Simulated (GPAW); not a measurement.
Runs of GPAW 26.7.0 on NbIr. Symmetry: P4/mmm, No. 123, tetragonal system. The conventional cell has a = 2.850 Å, b = 2.850 Å, c = 3.861 Å, α = 90.00°, β = 90.00°, γ = 90.00°. Ir (site symmetry 4/mmm) is surrounded by 8 Nb at 2.79 Å and 4 Ir at 2.85 Å. Nb (site symmetry 4/mmm) has 8 Ir at 2.79 Å and 4 Nb at 2.85 Å as nearest neighbours. 

| task | level | potentials or basis | cell | k mesh | cutoff (eV) | supercell | supercell k mesh | displacement | relaxed first | ecut relax | gap on the mesh (eV) | pressure (GPa) |
| --- | --- | --- | --- | --- | --- | --- | --- | --- | --- | --- | --- | --- |
| single point | PW91 | PAW data sets generated in the run's folder for this functional, pw | as given | 9 × 9 × 7 | 600 | - | - | - | - | - | none | 5.3 |
| phonons | PBE | GPAW PAW data sets (gpaw-data 1.2.1), pw | relaxed | 7 × 7 × 5 | 510 | 1 × 1 × 1 | 7 × 7 × 5 | 0.01 | cell | 600 | none | 0.0 |
| single point | LDA | the program's PAW data sets (release 1.2.1) made for this functional, pw | as given | 9 × 9 × 7 | 600 | - | - | - | - | - | none | -8.9 |
| single point | BLYP | PAW data sets generated in the run's folder for this functional, pw | as given | 9 × 9 × 7 | 600 | - | - | - | - | - | none | 15.6 |
| relaxation of cell and atoms | revPBE | the program's PAW data sets (release 1.2.1) made for this functional, pw | relaxed to -1 GPa | 7 × 7 × 5 | 600 | - | - | - | - | - | none | -1.0 |
| single point | revPBE | the program's PAW data sets (release 1.2.1) made for this functional, pw | as given | 9 × 9 × 7 | 600 | - | - | - | - | - | none | (c) |
| single point | r2SCAN | GPAW PAW data sets (gpaw-data 1.2.1), pw | as given | 9 × 9 × 7 | 600 | - | - | - | - | - | none | (a) |
| single point | optB88-vdW | GPAW PAW data sets (gpaw-data 1.2.1), pw | as given | 9 × 9 × 7 | 600 | - | - | - | - | - | none | - |
| single point | PBE | GPAW PAW data sets (gpaw-data 1.2.1), pw | as given | 9 × 9 × 7 | 600 | - | - | - | - | - | none | 5.0 |
| relaxation of cell and atoms | PW91 | PAW data sets generated in the run's folder for this functional, pw | relaxed | 7 × 7 × 5 | 600 | - | - | - | - | - | none | -0.2 |
| single point | RPBE | the program's PAW data sets (release 1.2.1) made for this functional, pw | as given | 9 × 9 × 7 | 600 | - | - | - | - | - | none | 8.9 |
| single point | SCAN | GPAW PAW data sets (gpaw-data 1.2.1), pw | as given | 9 × 9 × 7 | 600 | - | - | - | - | - | none | (b) |

Alike in all rows: no spin polarisation; smearing fermi-dirac 0.05 eV.

Question: Estimate the missing entries.

Answer: (a) 2.9; (b) -3.5; (c) 7.8.

Caveats: the PAW data sets were made with another functional, which shifts forces and pressure a little (some runs); the real-space grid changes only in steps as the cell moves (some runs); the cutoff is short for stress and forces, so pressures can be off by a GPa or more (some runs).

A k mesh can miss the band edges, and the runs leave out spin-orbit coupling on Ir, Nb.

A gap of «none» marks a metal or a gap under the smearing width.

Cost: 12 timed runs behind this took 40 s to 3.4 min of wall time each (median 47 s), on one thread of Arm Neoverse V1. For example: optB88-vdW single point (2 atoms), 40 s; PBE single point (2 atoms), 41 s; revPBE single point (2 atoms), 43 s; PW91 cell relaxation (2 atoms), 2.3 min; revPBE cell relaxation (2 atoms), 2.4 min; PBE phonon run, 3.4 min. Each time covers all that its run computed. The hosts were shared with other jobs, which can slow a run.
